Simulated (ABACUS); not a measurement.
# Cr (Im-3m) in ABACUS: notebook

One crystal, Cr, is run at these levels: PBE; tasks: equation of state.

Program: ABACUS 3.10.1. These are calculated values, not measurements. Logs are shortened: lines on timing, memory, paths and dates and some standing lists are left out, and cuts for length are marked.

### 1 The crystal as given

It takes space group Im-3m (No. 229, cubic). Conventional cell: a = 2.969 Å, b = 2.969 Å, c = 2.969 Å, α = 90.00°, β = 90.00°, γ = 90.00°. Cr (site symmetry m-3m) is surrounded by 8 Cr at 2.57 Å.

### 2 Equation of state, PBE, collinear spin, ferromagnetic start, 12.30 Å³/atom (volume scaled by 0.94)

INPUT reads:

```
INPUT_PARAMETERS
suffix              Cr
calculation         scf
basis_type          lcao
pseudo_dir          ./
orbital_dir         ./
symmetry            1
dft_functional      pbe
ecutwfc             100
pseudo_rcut         10
nspin               2
nbands              13
ks_solver           genelpa
smearing_method     fd
smearing_sigma      0.00367493
scf_thr             1e-07
scf_nmax            100
mixing_type         broyden
mixing_beta         0.4
cal_force           1
cal_stress          1
out_mul             1
```

STRU reads:

```
ATOMIC_SPECIES
Cr 51.9961 Cr.upf

NUMERICAL_ORBITAL
Cr_confined-atom_7au_3s2p2d1f.orb

LATTICE_CONSTANT
1.8897261246

LATTICE_VECTORS
-1.4541462833 1.4541462833 1.4541462833
1.4541462833 -1.4541462833 1.4541462833
1.4541462833 1.4541462833 -1.4541462833

ATOMIC_POSITIONS
Direct

Cr
0.0
1
0.0000000000 0.0000000000 0.0000000000 1 1 1 mag 3
```

KPT reads:

```
K_POINTS
0
Gamma
12 12 12 0 0 0
```

Potentials or basis: PseudoDojo NC SR 0.4.1 PBE standard, DZP LCAO (the cutoffs set its grid).

The run is started by

```sh
> OMP_NUM_THREADS=1 mpirun -np 4 abacus > log
```

running log:

```text
ABACUS v3.10.1

               Atomic-orbital Based Ab-initio Computation at UStc

 ------------------------------------------------------------------------------------

 READING GENERAL INFORMATION
                           global_out_dir = OUT.Cr/
                           global_in_card = INPUT
                               pseudo_dir = ./
                              orbital_dir = ./
                                    DSIZE = 4
                                    GSIZE = 1

 READING UNITCELL INFORMATION
                                    ntype = 1
                  lattice constant (Bohr) = 1.88973
              lattice constant (Angstrom) = 1

 READING ATOM TYPE 1
                               atom label = Cr
                      L=0, number of zeta = 3
                      L=1, number of zeta = 2
                      L=2, number of zeta = 2
                      L=3, number of zeta = 1
             number of atom for this type = 1
               magnetization of element 1 = 3

                        TOTAL ATOM NUMBER = 1
DIRECT COORDINATES
    atom                   x                   y                   z     mag                  vx                  vy                  vz
taud_Cr1            0.0000000000        0.0000000000        0.0000000000  3.0000        0.0000000000        0.0000000000        0.0000000000

                          Volume (Bohr^3) = 83.0005
                             Volume (A^3) = 12.2994

 Lattice vectors: (Cartesian coordinate: in unit of a_0)
             -1.45415            +1.45415            +1.45415
             +1.45415            -1.45415            +1.45415
             +1.45415            +1.45415            -1.45415
 Reciprocal vectors: (Cartesian coordinate: in unit of 2 pi/a_0)
                   +0           +0.343844           +0.343844
            +0.343844                  +0           +0.343844
            +0.343844           +0.343844                  +0
 The esolver type has been set to : ksdft_lcao

                PAO radial cut off (Bohr) = 10

 Read in pseudopotential file is Cr.upf
                     pseudopotential type = NC
          exchange-correlation functional = PBE
                 nonlocal core correction = 1
                        valence electrons = 14
                                     lmax = 2
                           number of zeta = 4
                     number of projectors = 6
                           L of projector = 0
                           L of projector = 0
                           L of projector = 1
                           L of projector = 1
                           L of projector = 2
                           L of projector = 2
     initial pseudo atomic orbital number = 10
 The readin total magnetization is 3

 SETUP THE ELECTRONS NUMBER
            electron number of element Cr = 14
      total electron number of element Cr = 14
            AUTOSET number of electrons:  = 14
                           occupied bands = 7
                                   NLOCAL = 26
                                   NBANDS = 13
                                   NBANDS = 13
                                   NLOCAL = 26

%%%%%%%%%%%%%%%%%%%%%%%%%%%%%%%%%%%%%%%%%%%%%%%%%%%%%%%%%%%%%%%%%%%%%%%%%%%%%%%%%%%%%%%%%%%%%%%%%%%%%%%%%%
 Warning: the number of valence electrons in pseudopotential > 6 for Cr: [Ar] 3d5 4s1
 Pseudopotentials with additional electrons can yield (more) accurate outcomes, but may be less efficient.
 If you're confident that your chosen pseudopotential is appropriate, you can safely ignore this warning.
%%%%%%%%%%%%%%%%%%%%%%%%%%%%%%%%%%%%%%%%%%%%%%%%%%%%%%%%%%%%%%%%%%%%%%%%%%%%%%%%%%%%%%%%%%%%%%%%%%%%%%%%%%

 SETUP THE PLANE WAVE BASIS
 energy cutoff for charge/potential (unit:Ry) = 400
            fft grid for charge/potential = [ 32, 32, 32 ]
                        fft grid division = [ 4, 4, 4 ]
        big fft grid for charge/potential = [ 8, 8, 8 ]
                                     nbxx = 128
                                     nrxx = 8192

 SETUP PLANE WAVES FOR CHARGE/POTENTIAL
                    number of plane waves = 11297
                         number of sticks = 689

 PARALLEL PW FOR CHARGE/POTENTIAL
     PROC   COLUMNS(POT)             PW
        1            172           2824
        2            172           2825
        3            173           2824
        4            172           2824
 --------------- sum -------------------
        4            689          11297
[... 52 lines left out ...]
(for k-lattice: )
                             BRAVAIS TYPE = 3
                     BRAVAIS LATTICE NAME = 03. Cubic F (face-centered)
                                    ibrav = 3
                       right hand lattice = 1
                        ROTATION MATRICES = 48
                               nkstot_ibz = 72
K-POINTS REDUCTION ACCORDING TO SYMMETRY
     IBZ    DIRECT_X    DIRECT_Y    DIRECT_Z  WEIGHT  ibz2bz
       1  0.00000000  0.00000000  0.00000000  0.0006       0
       2 -0.08333333  0.08333333  0.00000000  0.0069       1
       3 -0.16666667  0.16666667  0.00000000  0.0069       2
       4 -0.25000000  0.25000000  0.00000000  0.0069       3
       5 -0.33333333  0.33333333  0.00000000  0.0069       4
       6 -0.41666667  0.41666667  0.00000000  0.0069       5
[... 22 lines left out ...]
      29 -0.16666667  0.16666667  0.08333333  0.0139     178
      30  0.41666667  0.25000000  0.25000000  0.0139     183
[... 42 further k points ...]

                               nkstot now = 72
[... K-POINTS DIRECT COORDINATES: 72 rows ...]

           k-point number in this process = 72
       minimum distributed K point number = 72
[... stars of the k points ...]
                             nks(nspin=2) = 144
                          nkstot(nspin=2) = 144

[... K-POINTS CARTESIAN COORDINATES: 144 rows ...]

[... K-POINTS DIRECT COORDINATES: 144 rows ...]

 SETUP PLANE WAVES FOR WAVE FUNCTIONS
     energy cutoff for wavefunc (unit:Ry) = 100
              fft grid for wave functions = [ 32, 32, 32 ]
                    number of plane waves = 2347
                         number of sticks = 241

 PARALLEL PW FOR WAVE FUNCTIONS
     PROC   COLUMNS(POT)             PW
        1             60            587
        2             60            587
        3             61            587
        4             60            586
 --------------- sum -------------------
        4            241           2347

 SET NONLOCAL PSEUDOPOTENTIAL PROJECTORS
[... 5 lines left out ...]

 SETUP SEARCHING RADIUS FOR PROGRAM TO SEARCH ADJACENT ATOMS
                  longest orb rcut (Bohr) = 7
   longest nonlocal projector rcut (Bohr) = 1.74
                     search radius (Bohr) = 17.5
              searching radius is (Bohr)) = 17.5
         searching radius unit is (Bohr)) = 1.89
                         PeriodicBoundary = 1
                        Radius(unit:lat0) = 9.25
                                   glayer = [ 6, 6, 6 ]
                             glayer_minus = [ 5, 5, 5 ]

Find the coordinate range of the input atom(unit:lat0).
                                  min_tau = [ -21.8, -21.8, -21.8 ]
                                  max_tau = [ 21.8, 21.8, 21.8 ]
                                BoxNumber = [ 11, 11, 11 ]

 SETUP EXTENDED REAL SPACE GRID FOR GRID INTEGRATION
                          real space grid = [ 32, 32, 32 ]
                 big cell numbers in grid = [ 8, 8, 8 ]
             meshcell numbers in big cell = [ 4, 4, 4 ]
                        extended fft grid = [ 15, 15, 15 ]
                dimension of extened grid = [ 39, 39, 39 ]
                            UnitCellTotal = 125
              Atom number in sub-FFT-grid = 1
    Local orbitals number in sub-FFT-grid = 26
                                ParaV.nnr = 25181
                                 init_chg = atomic

 LCAO ALGORITHM --------------- ION=   1  ELEC=   1--------------------------------
          total magnetism (Bohr mag/cell) = 0.949594
       absolute magnetism (Bohr mag/cell) = 0.964647
                        nelec for spin up = 7.4748
                      nelec for spin down = 6.5252
[... 181 lines left out ...]
 Density error is 4.36427483951e-08
----------------------------------------------------------
     Energy           Rydberg                 eV
----------------------------------------------------------
 E_KohnSham     -177.9964066898      -2421.7653545067
 E_KS(sigma->0) -177.9962178931      -2421.7627857958
 E_Harris       -177.9964068059      -2421.7653560862
 E_band         -11.8363465356       -161.0417563874
 E_one_elec     -58.7290917663       -799.0502863866
 E_Hartree      36.8118799565        500.8513215010
 E_xc           -26.2924649641       -357.7273379771
 E_Ewald        -129.7863523225      -1765.8339142221
 E_entropy(-TS) -0.0003775934        -0.0051374219
 E_descf        0.0000000000         0.0000000000
 E_exx          0.0000000000         0.0000000000
 E_Fermi        1.3397762610         18.2285911941
----------------------------------------------------------

 charge density convergence is achieved
 final etot is -2421.7653545 eV
 EFERMI = 18.228591194 eV

 STATE ENERGY(eV) AND OCCUPATIONS    NSPIN == 2
SPIN UP :
 1/72 kpoint (Cartesian) = 0.0000 0.0000 0.0000 (360 pws)
       1       -53.7264    0.000578704
       2       -24.5935    0.000578704
       3       -24.5935    0.000578704
       4       -24.5935    0.000578704
       5        10.5830    0.000578704
       6        17.4401    0.000578704
       7        17.4401    0.000578704
       8        17.4401    0.000578704
       9        19.3541    9.70096e-14
      10        19.3541    9.70096e-14
      11        40.3639        0.00000
      12        40.3639        0.00000
      13        40.3639        0.00000
[... 61 lines left out ...]
 6/72 kpoint (Cartesian) = 0.14327 -0.14327 0.0000 (353 pws)
       1       -53.5764     0.00694444
       2       -25.2962     0.00694444
       3       -24.8173     0.00694444
       4       -24.5966     0.00694444
       5        14.0794     0.00694444
       6        16.0943     0.00694444
       7        18.4380    0.000103838
       8        19.3296    1.89806e-12
       9        19.6107    6.86238e-15
      10        20.6071    1.52242e-23
      11        28.6177        0.00000
      12        35.2975        0.00000
      13        38.9041        0.00000

[... levels at 138 further k points ...]

-------------------------------------------------
 Total Magnetism (uB)
-------------------------------------------------
                        Cr1        -0.0000000376
-------------------------------------------------

 correction force for each atom along direction 1 is 4.63456e-14
 correction force for each atom along direction 2 is 3.48477e-15
 correction force for each atom along direction 3 is 3.20827e-14
------------------------------------------------------------------------------------------
 TOTAL-FORCE (eV/Angstrom)
------------------------------------------------------------------------------------------
                       Cr1         0.0000000000         0.0000000000         0.0000000000
------------------------------------------------------------------------------------------

----------------------------------------------------------------
 TOTAL-STRESS (KBAR)
----------------------------------------------------------------
      -144.7530033234         0.0000000000        -0.0000000000
        -0.0000000000      -144.7530033234        -0.0000000000
        -0.0000000000        -0.0000000000      -144.7530033234
----------------------------------------------------------------
 TOTAL-PRESSURE: -144.753003 KBAR

 --------------------------------------------
 !FINAL_ETOT_IS -2421.7653545067460072 eV
 --------------------------------------------
```

It took 11 s on 4 MPI ranks of AMD EPYC 7B13 (Zen 3), shared host; peak memory 0.4 GiB.

What came out:

```
Free energy            : -2421.7654 eV
Pressure               : -14.5 GPa
Band gap on the k mesh : none (metal or under the smearing width)
Net moment             : 0.00 μB per cell
Absolute moment        : 0.00 μB per cell
```

Caveat: the atomic orbitals were generated for these runs and aren't a published set; the starting moments collapsed, and a magnetic state may lie lower; the basis of atomic orbitals isn't converged, which shifts pressures, moduli and gaps.

### 3 Equation of state, PBE, collinear spin, ferromagnetic start, 12.56 Å³/atom (volume scaled by 0.96)

INPUT is that of step 2.

STRU reads:

```
ATOMIC_SPECIES
Cr 51.9961 Cr.upf

NUMERICAL_ORBITAL
Cr_confined-atom_7au_3s2p2d1f.orb

LATTICE_CONSTANT
1.8897261246

LATTICE_VECTORS
-1.4643870875 1.4643870875 1.4643870875
1.4643870875 -1.4643870875 1.4643870875
1.4643870875 1.4643870875 -1.4643870875

ATOMIC_POSITIONS
Direct

Cr
0.0
1
0.0000000000 0.0000000000 0.0000000000 1 1 1 mag 3
```

KPT is that of step 2.

Potentials or basis: PseudoDojo NC SR 0.4.1 PBE standard, DZP LCAO (the cutoffs set its grid).

The run is started by

```sh
> OMP_NUM_THREADS=1 mpirun -np 4 abacus > log
```

It took 10 s on 4 MPI ranks of AMD EPYC 7B13 (Zen 3), shared host; peak memory 0.4 GiB.

Results (log left out):

```yaml
Free_energy: -2421.7385 eV
Pressure: -18.4 GPa
Band_gap_on_the_k_mesh: none (metal or under the smearing width)
Net_moment: 0.00 μB per cell
Absolute_moment: 0.00 μB per cell
```

Caveat: the atomic orbitals were generated for these runs and aren't a published set; the starting moments collapsed, and a magnetic state may lie lower; the basis of atomic orbitals isn't converged, which shifts pressures, moduli and gaps.

### 4 Equation of state, PBE, collinear spin, ferromagnetic start, 12.82 Å³/atom (volume scaled by 0.98)

INPUT is that of step 3.

STRU reads:

```
ATOMIC_SPECIES
Cr 51.9961 Cr.upf

NUMERICAL_ORBITAL
Cr_confined-atom_7au_3s2p2d1f.orb

LATTICE_CONSTANT
1.8897261246

LATTICE_VECTORS
-1.4744866279 1.4744866279 1.4744866279
1.4744866279 -1.4744866279 1.4744866279
1.4744866279 1.4744866279 -1.4744866279

ATOMIC_POSITIONS
Direct

Cr
0.0
1
0.0000000000 0.0000000000 0.0000000000 1 1 1 mag 3
```

KPT is that of step 3.

The run is started by

```sh
> OMP_NUM_THREADS=1 mpirun -np 4 abacus > log
```

Wall time 11 s (4 MPI ranks of AMD EPYC 7B13 (Zen 3), shared host); peak memory 0.4 GiB.

It converged, with:

| Item | Value |
| --- | --- |
| Free energy | -2421.7056 eV |
| Pressure | -21.8 GPa |
| Band gap on the k mesh | none (metal or under the smearing width) |
| Net moment | 0.00 μB per cell |
| Absolute moment | 0.00 μB per cell |

Caveat: the atomic orbitals were generated for these runs and aren't a published set; the starting moments collapsed, and a magnetic state may lie lower; the basis of atomic orbitals isn't converged, which shifts pressures, moduli and gaps.

### 5 Equation of state, PBE, collinear spin, ferromagnetic start, 13.08 Å³/atom

INPUT is that of step 4.

STRU reads:

```
ATOMIC_SPECIES
Cr 51.9961 Cr.upf

NUMERICAL_ORBITAL
Cr_confined-atom_7au_3s2p2d1f.orb

LATTICE_CONSTANT
1.8897261246

LATTICE_VECTORS
-1.4844496776 1.4844496776 1.4844496776
1.4844496776 -1.4844496776 1.4844496776
1.4844496776 1.4844496776 -1.4844496776

ATOMIC_POSITIONS
Direct

Cr
0.0
1
0.0000000000 0.0000000000 0.0000000000 1 1 1 mag 3
```

KPT is that of step 4.

The run is started by

```sh
> OMP_NUM_THREADS=1 mpirun -np 4 abacus > log
```

Run time: 10 s. Hardware: 4 MPI ranks of AMD EPYC 7B13 (Zen 3), shared host; peak memory 0.4 GiB.

Results (log left out):

* Free energy: -2421.6675 eV
* Pressure: -24.8 GPa
* Band gap on the k mesh: none (metal or under the smearing width)
* Net moment: 0.00 μB per cell
* Absolute moment: 0.00 μB per cell

Caveat: the atomic orbitals were generated for these runs and aren't a published set; the starting moments collapsed, and a magnetic state may lie lower; the basis of atomic orbitals isn't converged, which shifts pressures, moduli and gaps.

### 6 Equation of state, PBE, collinear spin, ferromagnetic start, 13.35 Å³/atom (volume scaled by 1.02)

INPUT is that of step 5.

STRU reads:

```
ATOMIC_SPECIES
Cr 51.9961 Cr.upf

NUMERICAL_ORBITAL
Cr_confined-atom_7au_3s2p2d1f.orb

LATTICE_CONSTANT
1.8897261246

LATTICE_VECTORS
-1.4942807567 1.4942807567 1.4942807567
1.4942807567 -1.4942807567 1.4942807567
1.4942807567 1.4942807567 -1.4942807567

ATOMIC_POSITIONS
Direct

Cr
0.0
1
0.0000000000 0.0000000000 0.0000000000 1 1 1 mag 3
```

KPT is that of step 5.

Potentials or basis: PseudoDojo NC SR 0.4.1 PBE standard, DZP LCAO (the cutoffs set its grid).

The run is started by

```sh
> OMP_NUM_THREADS=1 mpirun -np 4 abacus > log
```

It took 9.5 s on 4 MPI ranks of AMD EPYC 7B13 (Zen 3), shared host; peak memory 0.4 GiB.

The run converged. Its results:

```
Free energy            : -2421.6246 eV
Pressure               : -27.5 GPa
Band gap on the k mesh : none (metal or under the smearing width)
Net moment             : 0.00 μB per cell
Absolute moment        : 0.00 μB per cell
```

Caveat: the atomic orbitals were generated for these runs and aren't a published set; the starting moments collapsed, and a magnetic state may lie lower; the basis of atomic orbitals isn't converged, which shifts pressures, moduli and gaps.

### 7 Equation of state, PBE, collinear spin, ferromagnetic start, 13.61 Å³/atom (volume scaled by 1.04)

INPUT is that of step 6.

STRU reads:

```
ATOMIC_SPECIES
Cr 51.9961 Cr.upf

NUMERICAL_ORBITAL
Cr_confined-atom_7au_3s2p2d1f.orb

LATTICE_CONSTANT
1.8897261246

LATTICE_VECTORS
-1.5039841504 1.5039841504 1.5039841504
1.5039841504 -1.5039841504 1.5039841504
1.5039841504 1.5039841504 -1.5039841504

ATOMIC_POSITIONS
Direct

Cr
0.0
1
0.0000000000 0.0000000000 0.0000000000 1 1 1 mag 3
```

KPT is that of step 6.

The run is started by

```sh
> OMP_NUM_THREADS=1 mpirun -np 4 abacus > log
```

Run time: 9.5 s. Hardware: 4 MPI ranks of AMD EPYC 7B13 (Zen 3), shared host; peak memory 0.4 GiB.

It converged, with:

```
Free energy            : -2421.5779 eV
Pressure               : -29.8 GPa
Band gap on the k mesh : none (metal or under the smearing width)
Net moment             : 0.00 μB per cell
Absolute moment        : 0.00 μB per cell
```

Caveat: the atomic orbitals were generated for these runs and aren't a published set; the starting moments collapsed, and a magnetic state may lie lower; the basis of atomic orbitals isn't converged, which shifts pressures, moduli and gaps.

### 8 Equation of state, PBE, collinear spin, ferromagnetic start, 13.87 Å³/atom (volume scaled by 1.06)

INPUT is that of step 7.

STRU reads:

```
ATOMIC_SPECIES
Cr 51.9961 Cr.upf

NUMERICAL_ORBITAL
Cr_confined-atom_7au_3s2p2d1f.orb

LATTICE_CONSTANT
1.8897261246

LATTICE_VECTORS
-1.5135639255 1.5135639255 1.5135639255
1.5135639255 -1.5135639255 1.5135639255
1.5135639255 1.5135639255 -1.5135639255

ATOMIC_POSITIONS
Direct

Cr
0.0
1
0.0000000000 0.0000000000 0.0000000000 1 1 1 mag 3
```

KPT is that of step 7.

The run is started by

```sh
> OMP_NUM_THREADS=1 mpirun -np 4 abacus > log
```

It took 9.4 s on 4 MPI ranks of AMD EPYC 7B13 (Zen 3), shared host; peak memory 0.4 GiB.

Results (log left out):

```
Free energy            : -2421.5273 eV
Pressure               : -31.9 GPa
Band gap on the k mesh : none (metal or under the smearing width)
Net moment             : 0.00 μB per cell
Absolute moment        : 0.00 μB per cell
```

Caveat: the atomic orbitals were generated for these runs and aren't a published set; the starting moments collapsed, and a magnetic state may lie lower; the basis of atomic orbitals isn't converged, which shifts pressures, moduli and gaps.

### 9 Equation of state, PBE, collinear spin, ferromagnetic start

Potentials or basis: PseudoDojo NC SR 0.4.1 PBE standard, DZP LCAO (the cutoffs set its grid).

No new run: the results of the series are fitted here.

Results:

```yaml
Equilibrium_volume: "11.54 Å³/atom (rough: see the caveat)"
Bulk_modulus: 262 GPa (rough)
```

Energy against volume, from the lowest point:
```
volume (Å³/atom)  energy (meV/atom)
          12.299               0.00
          12.561              26.89
          12.823              59.77
          13.084              97.85
          13.346             140.76
          13.608             187.48
          13.870             238.02
```

Caveat: the atomic orbitals were generated for these runs and aren't a published set; the minimum lies near or beyond the end of the volumes run; the basis of atomic orbitals isn't converged, which shifts pressures, moduli and gaps.
